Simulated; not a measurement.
## BP: moving P off its site

BP, F-43m, a = 4.537 Å. The program: r2SCAN, PAW, 500 eV, Γ-centred 10×10×10 mesh on 2 atoms, Gaussian smearing 0.05 eV; no spin polarisation.

```
CELL_PARAMETERS angstrom
0.00000 2.26827 2.26827
2.26827 0.00000 2.26827
2.26827 2.26827 0.00000
ATOMIC_POSITIONS crystal
B 0.00000 0.00000 0.00000
P 0.75000 0.75000 0.75000
```

Atom 2 (P) moves by x along the unit vector (0.577, -0.577, -0.577), with its periodic images; all else is held. y is the free energy of the cell over the start, F the force along the path summed over the moved atoms.

| x (Å) | y (meV) | F (eV/Å) |
| --- | --- | --- |
| -0.200 | 307.4 | 2.65 |
| -0.150 | 185.2 | 2.21 |
| -0.100 | 87.8 | 1.65 |
| -0.050 | 23.3 | 0.90 |
| 0.000 | 0.0 | 0.00 |
| 0.050 | 26.1 | -1.07 |
| 0.100 | 110.1 | -2.32 |
| 0.150 | ? | ? |
| 0.175 | 364.7 | -4.55 |
| 0.200 | 488.8 | -5.38 |

Fit y = c2 x² + c3 x³ + c4 x⁴ to the energies of the other rows, give the force constant, and predict energy and force of the missing row.

Least squares on the rows shown. y = 9879.5 x² + 11320 x³ + 1804.3 x⁴. The force constant is 2 c2 = 19.8 eV/Å² (for all images moving together, not for a lone atom). With two atoms in a cubic cell this is the optical mode at Γ without the LO field: ω = 521.5 √(2 c2/μ) = 819 cm⁻¹ for μ = 8.01 u. The force −dy/dx at the missing row is -3.75 eV/Å (computed -3.75). At x = 0.150 the fit asked for gives 261.4 meV. The run gave 261.0 meV, so the fit is 0.4 meV too high, a small miss on the scale of the series.

Timing: 10 of the runs behind this (r2SCAN single point; inputs of 2 atoms) took 1.6 to 12 s of wall time each (median 11 s), on 1 to 2 threads of Arm Neoverse V2 or Intel Xeon at 2.5 GHz (Skylake/Cascade Lake). Launch command of the longest: `dft run input.yaml --threads 1 --pin off --max-ram 2560MiB --backend cpu --events-out ev --progress --plain --runs-dir out`. The hosts were shared with other jobs. The program was a development build.
